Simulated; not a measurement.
LuCuS2

Computed with an electronic-structure code (plane waves, PAW, 420 eV cutoff): PBEsol, scalar-relativistic, no spin polarisation, 10×10×6 k-mesh, Gaussian smearing of 0.05 eV; PAW files: the program's generated set soft_2.

```
Cu Lu S
1.0
     3.79904    0.00000    0.00000
    -1.89952    3.29007    0.00000
     0.00000    0.00000    5.98915
Cu Lu S
1 1 2
Direct
  0.66667 0.33333 0.39246
  0.33333 0.66667 0.00528
  0.66667 0.33333 0.77082
  0.00000 0.00000 0.27444
```

The chain of runs began from a structure of the Materials Project database, expanded in volume; all values here are this work's own. Such entries can be computed or ordered models and not known phases.

The cell is relaxed to zero pressure at this level.

```json
{
  "Space group": "P3m1 (No. 156)",
  "Volume": "18.71 Å³/atom",
  "Band gap": "1.19 eV",
  "Smallest direct gap": "1.80 eV",
  "f electrons (orthogonalised atomic orbitals)": "Lu 13.99",
  "Formation energy from the elements (0 K, uncorrected)": "-1.39 eV/atom",
  "Bulk modulus (Birch–Murnaghan)": "89 GPa",
  "Pressure derivative B0′": "4.6"
}
```

Within 0.6 eV of the edges the projected states are 54 % S 3p at the top of the valence band and 66 % Lu 5d at the bottom of the conduction band. The valence edge mixes anion p with metal states, so the bond is partly covalent and the gap isn't a plain transfer from S to Lu.

Shannon's ionic radii give a check on the bond lengths: Cu⁺ with 4 neighbours 0.60 Å + S²⁻ 1.84 Å (six-fold value) = 2.44 Å against a computed mean of 2.29 Å; Lu³⁺ with 6 neighbours 0.86 Å + S²⁻ 1.84 Å (six-fold value) = 2.70 Å against a computed mean of 2.66 Å. The largest miss is -6 %; bonds shorter than the sum are usual where the bond is partly covalent, as with large, soft anions.

Kohn–Sham gaps of semilocal functionals lie under measured ones, often by a third or more. No spin–orbit coupling, a notable omission for heavy elements.

Wall times with 4 atoms in the input, where recorded: PBEsol fixed-volume relaxation (4 runs), 44 to 49 s each; PBEsol single point, 57 s. They ran on 4 threads (processor not recorded). Launch command: `dft run input.yaml --threads 4 --pin off --max-ram 4096MiB --backend cpu --events-out ev --progress --plain --runs-dir out`. The times give a sense of scale, and aren't a controlled comparison. The program was a development build.
